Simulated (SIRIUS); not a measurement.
# Cu (Fm-3m) in SIRIUS: further runs

Runs on Cu. Level: AM05. Tasks: equation of state.

All numbers are computed with SIRIUS 7.12.0; they aren't measurements. Logs are shortened: lines on timing, memory, paths and dates and some standing lists are left out, and cuts for length are marked. The log counts tension as positive stress, the text compression.

## Step 1: The crystal as given

It takes space group Fm-3m (No. 225, cubic). Conventional cell: a = 3.615 Å, b = 3.615 Å, c = 3.615 Å, α = 90.00°, β = 90.00°, γ = 90.00°. Around Cu (site symmetry m-3m) lie 12 Cu at 2.56 Å.

## Step 2: Equation of state, AM05, 11.10 Å³/atom (volume scaled by 0.94)

Input file sirius.json:

```json
{
  "control": {
    "processing_unit": "cpu",
    "std_evp_solver_name": "lapack",
    "gen_evp_solver_name": "lapack",
    "verbosity": 2,
    "print_forces": false,
    "ortho_rf": true,
    "use_second_variation": true,
    "rmt_max": 3.0,
    "num_bands_to_print": 18,
    "save_wf": true
  },
  "parameters": {
    "electronic_structure_method": "full_potential_lapwlo",
    "xc_functionals": ["XC_GGA_X_AM05", "XC_GGA_C_AM05"],
    "core_relativity": "dirac",
    "valence_relativity": "iora",
    "num_fv_states": 18,
    "smearing": "fermi_dirac",
    "smearing_width": 0.0018374661,
    "pw_cutoff": 20,
    "gk_cutoff": 3.78,
    "lmax_apw": 10,
    "lmax_rho": 8,
    "lmax_pot": 8,
    "num_mag_dims": 0,
    "auto_rmt": 0,
    "ngridk": [13, 13, 13],
    "shiftk": [0, 0, 0],
    "num_dft_iter": 80,
    "energy_tol": 1e-07,
    "density_tol": 1e-05,
    "use_symmetry": true
  },
  "settings": {"tol_ne": 1e-10},
  "iterative_solver": {"type": "exact"},
  "mixer": {"type": "anderson", "beta": 0.5, "max_history": 8},
  "unit_cell": {
    "lattice_vectors": [[0.0, 3.3459526507, 3.3459526507], [3.3459526507, 0.0, 3.3459526507], [3.3459526507, 3.3459526507, 0.0]],
    "atom_types": ["Cu"],
    "atom_files": {"Cu": "Cu.json"},
    "atoms": {"Cu": [[0.0, 0.0, 0.0]]}
  }
}
```

Input file Cu.json:

```json
{
  "name": "copper",
  "symbol": "Cu",
  "number": 29,
  "mass": 63.546,
  "rmin": 1e-06,
  "rmt": 2.33,
  "nrmt": 800,
  "rinf": 15.61,
  "core": "1s2s2p",
  "valence": [
    {"basis": [{"enu": 0.04, "dme": 0, "n": 0, "auto": 0}, {"enu": 0.04, "dme": 1, "n": 0, "auto": 0}]},
    {"l": 0, "n": 1, "basis": [{"enu": 0.14, "dme": 0, "n": 0, "auto": 0}]},
    {"l": 1, "n": 2, "basis": [{"enu": 0.14, "dme": 0, "n": 0, "auto": 0}]},
    {"l": 2, "n": 3, "basis": [{"enu": 0.14, "dme": 0, "n": 0, "auto": 0}]},
    {"l": 3, "n": 4, "basis": [{"enu": 0.14, "dme": 0, "n": 0, "auto": 0}]}
  ],
  "lo": [
    {"l": 0, "basis": [{"enu": 0.14, "dme": 0, "n": 0, "auto": 0}, {"enu": 0.14, "dme": 1, "n": 0, "auto": 0}]},
    {
      "l": 0,
      "basis": [{"enu": -3.8659, "dme": 0, "n": 3, "auto": 1}, {"enu": -3.8659, "dme": 1, "n": 3, "auto": 1}]
    },
    {
      "l": 0,
      "basis": [{"enu": -3.8659, "dme": 1, "n": 3, "auto": 1}, {"enu": 0.14, "dme": 0, "n": 0, "auto": 0}]
    },
    {"l": 0, "basis": [{"enu": 0.14, "dme": 0, "n": 0, "auto": 0}, {"enu": 3.0872, "dme": 0, "n": 0, "auto": 0}]},
    {"l": 1, "basis": [{"enu": 0.14, "dme": 0, "n": 0, "auto": 0}, {"enu": 0.14, "dme": 1, "n": 0, "auto": 0}]},
    {
      "l": 1,
      "basis": [{"enu": -2.3253, "dme": 0, "n": 3, "auto": 1}, {"enu": -2.3253, "dme": 1, "n": 3, "auto": 1}]
    },
    {
      "l": 1,
      "basis": [{"enu": -2.3253, "dme": 1, "n": 3, "auto": 1}, {"enu": 0.14, "dme": 0, "n": 0, "auto": 0}]
    },
    {"l": 1, "basis": [{"enu": 0.14, "dme": 0, "n": 0, "auto": 0}, {"enu": 3.5293, "dme": 0, "n": 0, "auto": 0}]},
    {"l": 2, "basis": [{"enu": 0.14, "dme": 0, "n": 0, "auto": 0}, {"enu": 0.14, "dme": 1, "n": 0, "auto": 0}]},
    {"l": 2, "basis": [{"enu": 0.14, "dme": 1, "n": 0, "auto": 0}, {"enu": 0.14, "dme": 2, "n": 0, "auto": 0}]},
    {"l": 2, "basis": [{"enu": 0.14, "dme": 0, "n": 0, "auto": 0}, {"enu": 3.0135, "dme": 0, "n": 0, "auto": 0}]},
    {"l": 3, "basis": [{"enu": 0.14, "dme": 0, "n": 0, "auto": 0}, {"enu": 0.14, "dme": 1, "n": 0, "auto": 0}]},
    {"l": 3, "basis": [{"enu": 0.14, "dme": 0, "n": 0, "auto": 0}, {"enu": 3.3451, "dme": 0, "n": 0, "auto": 0}]}
  ],
  "free_atom": [... radial grid and density of the free atom, the start of the SCF ...]
}
```

Input file sirius_start.json:

```json
{
  "control": {
    "processing_unit": "cpu",
    "std_evp_solver_name": "lapack",
    "gen_evp_solver_name": "lapack",
    "verbosity": 1,
    "print_forces": false,
    "ortho_rf": true,
    "use_second_variation": true,
    "rmt_max": 3.0,
    "num_bands_to_print": 18,
    "save_wf": false
  },
  "parameters": {
    "electronic_structure_method": "full_potential_lapwlo",
    "xc_functionals": ["XC_LDA_X", "XC_LDA_C_PW"],
    "core_relativity": "dirac",
    "valence_relativity": "iora",
    "num_fv_states": 18,
    "smearing": "fermi_dirac",
    "smearing_width": 0.0055123983,
    "pw_cutoff": 20,
    "gk_cutoff": 3.02,
    "lmax_apw": 10,
    "lmax_rho": 8,
    "lmax_pot": 8,
    "num_mag_dims": 0,
    "auto_rmt": 0,
    "ngridk": [5, 5, 5],
    "shiftk": [0, 0, 0],
    "num_dft_iter": 30,
    "energy_tol": 0.01,
    "density_tol": 0.05,
    "use_symmetry": true
  },
  "settings": {"tol_ne": 1e-10},
  "iterative_solver": {"type": "exact"},
  "mixer": {"type": "anderson", "beta": 0.5, "max_history": 8},
  "unit_cell": {
    "lattice_vectors": [[0.0, 3.3459526507, 3.3459526507], [3.3459526507, 0.0, 3.3459526507], [3.3459526507, 3.3459526507, 0.0]],
    "atom_types": ["Cu"],
    "atom_files": {"Cu": "Cu.json"},
    "atoms": {"Cu": [[0.0, 0.0, 0.0]]}
  }
}
```

Potentials or basis: all-electron FP-LAPW, apw+lo standard.

On the command line:

```sh
OMP_NUM_THREADS=1 sirius.scf --input=sirius_start.json --output=start.json
OMP_NUM_THREADS=1 sirius.scf --input=sirius.json --output=output.json --task=1
```

Log:

```text
[info] SIRIUS version : 7.12.0
[info] number of MPI ranks           : 1
[info] MPI grid                      : 1 1
[info] maximum number of OMP threads : 1
[fft] FFT context for density and potential
[fft] =====================================
[fft]   plane wave cutoff                     : 20
[fft]   grid size                             : 36 36 36   total : 46656
[fft]   grid limits                           : -17 18   -17 18   -17 18
[fft]   number of G-vectors within the cutoff : 10081
[fft]   number of G-shells                    : 305
[fft] FFT context for coarse grid
[fft] =====================================
[fft]   plane wave cutoff                     : 7.56
[fft]   grid size                             : 15 15 15   total : 3375
[fft]   grid limits                           : -7 7   -7 7   -7 7
[fft]   number of G-vectors within the cutoff : 537
[fft]   number of G-shells                    : 27
[unit cell] lattice vectors
[unit cell]   a1 :       0.0000000000      3.3459526507      3.3459526507
[unit cell]   a2 :       3.3459526507      0.0000000000      3.3459526507
[unit cell]   a3 :       3.3459526507      3.3459526507      0.0000000000
[unit cell] reciprocal lattice vectors
[unit cell]   b1 :      -0.9389232250      0.9389232250      0.9389232250
[unit cell]   b2 :       0.9389232250     -0.9389232250      0.9389232250
[unit cell]   b3 :       0.9389232250      0.9389232250     -0.9389232250
[unit cell] unit cell volume :        74.91855086 [a.u.^3]
[unit cell] 1/sqrt(omega)    :         0.11553280
[unit cell] MT volume        :        52.98541892 (70.72%)
[unit cell] IT volume        :        21.93313194 (29.28%)
[unit cell] number of atom types : 1
[unit cell] type id : 0 symbol : Cu mt_radius :   2.330000 num_atoms : 1
[unit cell] total number of atoms : 1
[unit cell] number of symmetry classes : 1
[unit cell] atom id  type id  class id             position                      vector_field
[unit cell] ------------------------------------------------------------------------------------------
[unit cell]      0        0        0      0.00000   0.00000   0.00000      0.00000   0.00000   0.00000
[unit cell] atom id         position (Cartesian, a.u.)
[unit cell] ---------------------------------------------
[unit cell]      0       0.000000    0.000000    0.000000
[unit cell] class id : 0 atom id : 0
[unit cell] minimum bond length:     4.731892
[sym] space group number   : 225
[sym] international symbol : Fm-3m
[sym] Hall symbol          : -F 4 2 3
[sym] space group transformation matrix :
[sym]   0.0000  0.5000  0.5000
[sym]   0.5000  0.0000  0.5000
[sym]   0.5000  0.5000  0.0000
[... 288 lines left out ...]
[find] band gap (eV)                  :       0.00000000
[find] Efermi                         :       0.26012394
[find] iteration : 0, RMS (target) : 4.2477e-02 (1.0000e-05) , energy difference (target) : -1.6526e+03 (1.0000e-07)
[find] +------------------------------+
[find] | SCF iteration   1 out of  80|
[find] +------------------------------+
[generate_radial_functions] Linearization energies
[generate_radial_functions] Atom : Cu, class id : 0
[generate_radial_functions] augmented waves
[generate_radial_functions] local orbitals
[generate_radial_functions] {l: 0, n: 3, enu: -3.85754, dme: 0, auto: 1}
[generate_radial_functions] {l: 0, n: 3, enu: -3.85754, dme: 1, auto: 1}
[generate_radial_functions] {l: 0, n: 3, enu: -3.85754, dme: 1, auto: 1}
[generate_radial_functions] {l: 1, n: 3, enu: -2.30177, dme: 0, auto: 1}
[generate_radial_functions] {l: 1, n: 3, enu: -2.30177, dme: 1, auto: 1}
[generate_radial_functions] {l: 1, n: 3, enu: -2.30177, dme: 1, auto: 1}
[diagonalize] Lowest band energies
[diagonalize] ik:    0   -3.858249   -2.299606   -2.299606   -2.299606   -0.101670    0.145840    0.145840    0.145840    0.179928    0.179928    1.109315    1.224098    1.224098    1.224098    1.315149    1.315149    1.315149    1.452222
[diagonalize] ik:    1   -3.858209   -2.299899   -2.299648   -2.299648   -0.093397    0.143948    0.147467    0.147467    0.179313    0.179313    1.061941    1.152641    1.200924    1.200924    1.349218    1.349218    1.375488    1.511197
[diagonalize] ik:    2   -3.858096   -2.300714   -2.299769   -2.299769   -0.069178    0.139293    0.150993    0.150993    0.178669    0.178669    0.920912    1.131506    1.166749    1.166749    1.382054    1.399937    1.399937    1.499013
[diagonalize] ik:    3   -3.857937   -2.301862   -2.299939   -2.299939   -0.031345    0.135063    0.152526    0.152526    0.181603    0.181603    0.773411    1.112139    1.139666    1.139666    1.361582    1.361582    1.387140    1.542036
[diagonalize] ik:    4   -3.857768   -2.303077   -2.300119   -2.300119    0.013333    0.138345    0.150293    0.150293    0.189126    0.189126    0.635773    1.087384    1.121638    1.121638    1.295654    1.295654    1.401851    1.642982
[diagonalize] ...
[diagonalize] ik:   79   -3.857333   -2.303320   -2.302733   -2.301265    0.103714    0.114000    0.130714    0.177162    0.203443    0.430581    0.469499    0.625023    0.710035    1.210382    1.364814    1.486592    1.601239    1.819851
[diagonalize] ik:   80   -3.857369   -2.303371   -2.302536   -2.301085    0.104287    0.120741    0.120817    0.177557    0.198472    0.352901    0.551040    0.621917    0.755105    1.238897    1.309581    1.464751    1.682063    1.766633
[diagonalize] ik:   81   -3.857314   -2.303819   -2.302149   -2.301520    0.087851    0.102282    0.155911    0.188063    0.207614    0.381464    0.581878    0.612020    0.659718    1.135930    1.240736    1.545553    1.760757    1.974768
[diagonalize] ik:   82   -3.857307   -2.303488   -2.302579   -2.301486    0.095235    0.109120    0.142908    0.181799    0.207531    0.442950    0.522701    0.570980    0.669721    1.181833    1.347707    1.467976    1.650065    1.928633
[diagonalize] ik:   83   -3.857311   -2.303220   -2.302800   -2.301509    0.099297    0.119071    0.128783    0.178548    0.207568    0.448600    0.522924    0.597432    0.624134    1.292317    1.331377    1.415941    1.589264    1.974267
[generate_core_charge_density] atom class : 0
[generate_core_charge_density]   n,l,k : 1 0 1  energy :        -324.25623658
[generate_core_charge_density]   n,l,k : 2 0 1  energy :         -38.63722624
[generate_core_charge_density]   n,l,k : 2 1 1  energy :         -33.83043067
[generate_core_charge_density]   n,l,k : 2 1 2  energy :         -33.07934267
[find] Total energy                   :   -1652.61638215 (Ha),   -3305.23276430 (Ry)
[find] iteration : 1, RMS (target) : 2.3060e-02 (1.0000e-05) , energy difference (target) : 2.7618e-05 (1.0000e-07)
[find] Total energy                   :   -1652.61639663 (Ha),   -3305.23279327 (Ry)
[find] iteration : 2, RMS (target) : 2.2556e-02 (1.0000e-05) , energy difference (target) : -1.4482e-05 (1.0000e-07)
[find] Total energy                   :   -1652.61645132 (Ha),   -3305.23290265 (Ry)
[find] iteration : 3, RMS (target) : 1.4270e-03 (1.0000e-05) , energy difference (target) : -5.4689e-05 (1.0000e-07)
[find] Total energy                   :   -1652.61644954 (Ha),   -3305.23289909 (Ry)
[find] iteration : 4, RMS (target) : 8.5279e-05 (1.0000e-05) , energy difference (target) : 1.7800e-06 (1.0000e-07)
[find] Total energy                   :   -1652.61644957 (Ha),   -3305.23289914 (Ry)
[find] iteration : 5, RMS (target) : 6.8283e-05 (1.0000e-05) , energy difference (target) : -2.6821e-08 (1.0000e-07)
[find] Charges and magnetic moments
[find] --------------------------------------------------------------------------------
[find] atom      charge    core leakage
[... 7 lines left out ...]
[find] valence_eval_sum               :     -19.80439139
[find] core_eval_sum                  :    -925.73490536
[find] kinetic energy                 :    1680.08735204
[find] enuc                           :   -1997.71121238
[find] <rho|V^{XC}>                   :     -86.01588635
[find] <rho|E^{XC}>                   :     -65.18722459
[find] <mag|B^{XC}>                   :       0.00000000
[find] <rho|V^{H}>                    :   -2539.61076244
[find] smearing (-TS)                 :      -0.00010158
[find] SCF correction                 :       0.00001662
[find] Total energy                   :   -1652.61644954 (Ha),   -3305.23289908 (Ry)
[find] Free energy (E-TS)             :   -1652.61655112 (Ha),   -3305.23310224 (Ry)
[find] band gap (eV)                  :       0.00000000
[find] Efermi                         :       0.27691265
[find] iteration : 6, RMS (target) : 2.1456e-06 (1.0000e-05) , energy difference (target) : 2.7572e-08 (1.0000e-07)
[find] converged after 7 SCF iterations!
[find] Charges and magnetic moments
[find] --------------------------------------------------------------------------------
[find] atom      charge    core leakage
[find] --------------------------------------------------------------------------------
[find]    0   28.235617    2.232236e-14
[find] total core leakage    : 2.23223584e-14
[find] interstitial charge   : 0.764382
[find] total charge          : 28.999999
[find] Energy
[find] --------------------------------------------------------------------------------
[find] valence_eval_sum               :     -19.80439139
[find] core_eval_sum                  :    -925.73490536
[find] kinetic energy                 :    1680.08735204
[find] enuc                           :   -1997.71121238
[find] <rho|V^{XC}>                   :     -86.01588635
[find] <rho|E^{XC}>                   :     -65.18722459
[find] <mag|B^{XC}>                   :       0.00000000
[find] <rho|V^{H}>                    :   -2539.61076244
[find] smearing (-TS)                 :      -0.00010158
[find] SCF correction                 :       0.00001662
[find] Total energy                   :   -1652.61644954 (Ha),   -3305.23289908 (Ry)
[find] Free energy (E-TS)             :   -1652.61655112 (Ha),   -3305.23310224 (Ry)
[find] band gap (eV)                  :       0.00000000
[find] Efermi                         :       0.27691265
```

Run time: 17 s. Hardware: 1 thread of Arm Neoverse V2, shared host; peak memory 0.29 GiB.

Results:

| Item | Value |
| --- | --- |
| Free energy | -44969.9873 eV |
| Band gap on the k mesh | none (metal or under the smearing width) |
| All electrons inside the program's atomic spheres | Cu 28.24 (radii Cu 2.33 bohr) |

## Step 3: Equation of state, AM05, 11.34 Å³/atom (volume scaled by 0.96)

sirius.json: that of step 2 with these lines changed.

```diff
@@ -39,3 +39,3 @@
   "unit_cell": {
-    "lattice_vectors": [[0.0, 3.3459526507, 3.3459526507], [3.3459526507, 0.0, 3.3459526507], [3.3459526507, 3.3459526507, 0.0]],
+    "lattice_vectors": [[0.0, 3.3695164738, 3.3695164738], [3.3695164738, 0.0, 3.3695164738], [3.3695164738, 3.3695164738, 0.0]],
     "atom_types": ["Cu"],
```

Cu.json is that of step 2.

sirius_start.json: that of step 2 with these lines changed.

```diff
@@ -39,3 +39,3 @@
   "unit_cell": {
-    "lattice_vectors": [[0.0, 3.3459526507, 3.3459526507], [3.3459526507, 0.0, 3.3459526507], [3.3459526507, 3.3459526507, 0.0]],
+    "lattice_vectors": [[0.0, 3.3695164738, 3.3695164738], [3.3695164738, 0.0, 3.3695164738], [3.3695164738, 3.3695164738, 0.0]],
     "atom_types": ["Cu"],
```

Potentials or basis: all-electron FP-LAPW, apw+lo standard.

On the command line:

```sh
OMP_NUM_THREADS=1 sirius.scf --input=sirius_start.json --output=start.json
OMP_NUM_THREADS=1 sirius.scf --input=sirius.json --output=output.json --task=1
```

Run time: 17 s. Hardware: 1 thread of Arm Neoverse V2, shared host; peak memory 0.29 GiB.

The run converged. Its results:

| Property | Result |
| --- | --- |
| Free energy | -44969.9885 eV |
| Band gap on the k mesh | none (metal or under the smearing width) |
| All electrons inside the program's atomic spheres | Cu 28.20 (radii Cu 2.33 bohr) |

[end of part 1 of 2]
